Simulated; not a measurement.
# GdMg: pressure and energy less free atoms against volume scale

Periodic Kohn-Sham DFT of a crystal at fixed atoms, scaled to volume_scale times the given cell; pressure positive in compression, energy less spherical unpolarised free atoms, largest_vzz the field gradient of largest size among the nuclei. The results are calculated, by an electronic-structure code.

The cell before it is scaled or strained (space group Pm-3m, No. 221):
```
cell vectors (Å)
   3.8240     0.0000     0.0000
   0.0000     3.8240     0.0000
   0.0000     0.0000     3.8240
atoms (fractions of the cell vectors)
Gd  0.00000  0.00000  0.00000
Mg  0.50000  0.50000  0.50000
```

Settings of every row: method all-electron LAPW; functional PBE; relativity scalar; k mesh 11x11x11; filling fermi-dirac; smearing width 0.05 eV; basis error target 0.25 meV/atom; nucleus gaussian.

Atom:
```csv
element,start moment (bohr magneton)
Gd,7
Mg,0
```

Limits: no spin-orbit coupling on heavy atoms; open f shell, the state may not be the lowest; with one magnetic atom in the cell only parallel moments are possible.

```csv
row,volume scale,V (Å³/atom),pressure (GPa),energy less free atoms (eV/atom),cell moment (bohr magneton)
1,0.9405,26.296,2.983,-7.8929,7.581
2,0.98,27.4,1.152,-7.907,7.58
3,1,27.959,0.347,-7.9096,7.578
4,1.02,28.518,-0.386,-7.9095,7.574
5,1.06,29.637,?,?,?
```

Question: what pressure and energy less free atoms should row 5 give?

Worked fit of pressure. Take u = (V_r/V)^(2/3) − 1 with V_r = 27.679 Å³ an atom, which is twice the finite (Eulerian) strain; such expansions in the strain, on which the Birch-Murnaghan equation of state is built, carry the rest volume and the bulk modulus. The shown rows have u = 0.03476, 0.00678, -0.00669, -0.01971. Least squares give pressure = 0.7406 + 59.813 × u + 135.1 × u² GPa; a straight line predicts inner rows, each left out in turn, worse (root mean square 0.061 against 0.00099 GPa). The rows lie off it by 0.000, 0.000, 0.001, 0.000. The withheld row has u = -0.04454, so the fit gives 0.7406 + 59.813 × (-0.04454) + 135.1 × (-0.04454)² = -1.655 GPa.

The calculation gave -1.66 GPa. The fit lies 0.005 GPa (0.11 % of the column's range) above it; its largest miss of a shown row is 0.001 GPa. This row lies beyond the range of the fit.

Worked fit of energy less free atoms. Take u = (V_r/V)^(2/3) − 1 with V_r = 27.679 Å³ an atom, which is twice the finite (Eulerian) strain; such expansions in the strain, on which the Birch-Murnaghan equation of state is built, carry the rest volume and the bulk modulus. The shown rows have u = 0.03476, 0.00678, -0.00669, -0.01971. Least squares give energy less free atoms = −7.90865 + 0.1916 × u + 7.524 × u² eV/atom; a straight line predicts inner rows, each left out in turn, worse (root mean square 0.0034 against 1.2e-05 eV/atom). All shown rows lie on it to the printed digit. The withheld row has u = -0.04454, so the fit gives −7.90865 + 0.1916 × (-0.04454) + 7.524 × (-0.04454)² = -7.9023 eV/atom.

The calculation gave -7.9022 eV/atom. The fit lies 0.0001 eV/atom (0.6 % of the column's range) below it, one unit of the last digit. This row lies beyond the range of the fit.

The other values of row 5: cell moment 7.563 bohr magneton.

Run times: 5 timed runs behind this (inputs of 2 atoms) took 47 to 76 s of wall time each (median 55 s), on one thread (processor not recorded). Launch command: `dft run input.yaml --threads 1 --pin off --max-ram 3072MiB --backend cpu --events-out ev --progress --plain --runs-dir out`. The program was a development build.
